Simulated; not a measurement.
All numbers below come from an electronic-structure code, DFT PBE, scalar-relativistic, plane waves, PAW. All cells share a 420 eV cutoff and Γ-centred k meshes spaced about 0.3 Å⁻¹ or finer (0.25 for metals, 2π included). No spin polarisation.

This relaxed Al2Pt cell comes from a structure search over trial cells.

```xyz
3
Lattice="0.0000 2.9731 2.9731 2.9731 0.0000 2.9731 2.9731 2.9731 0.0000" Properties=species:S:1:pos:R:3 pbc="T T T"
Al    1.4866    1.4866    1.4866
Al    4.4597    4.4597    4.4597
Pt    0.0000    0.0000    0.0000
```

**Question.** Does it survive phonon and random-displacement tests?

**Answer.** As far as tested, yes. The phonons on a 2×2×2 q mesh of the computed 3-atom cell show no imaginary mode. (Phonon run: 10×10×10 k mesh, Gaussian smearing of 0.10 eV.) After random moves of the atoms it relaxes back. The optical modes at Γ run from 228 to 293 cm⁻¹, and the highest mode on the mesh lies at 312 cm⁻¹. The cell is of the fluorite type. Al is surrounded by 4 Pt at 2.57 Å and 6 Al at 2.97 Å; Pt is surrounded by 8 Al at 2.57 Å. It has the structure into which a cell as deposited in COD relaxes.

These runs have no spin–orbit coupling, which can matter for Pt. Phonons of metals hang on the k mesh and the smearing.

Wall times, where recorded: PBE cell relaxation (3 runs, 3 atoms), 3.3 to 3.5 s each on one thread; PBE phonon run, 18 s on 3 threads. They ran on AMD EPYC 9R45 (Zen 5). This isn't a like-for-like benchmark. The hosts were shared with other jobs. The program was a development build.
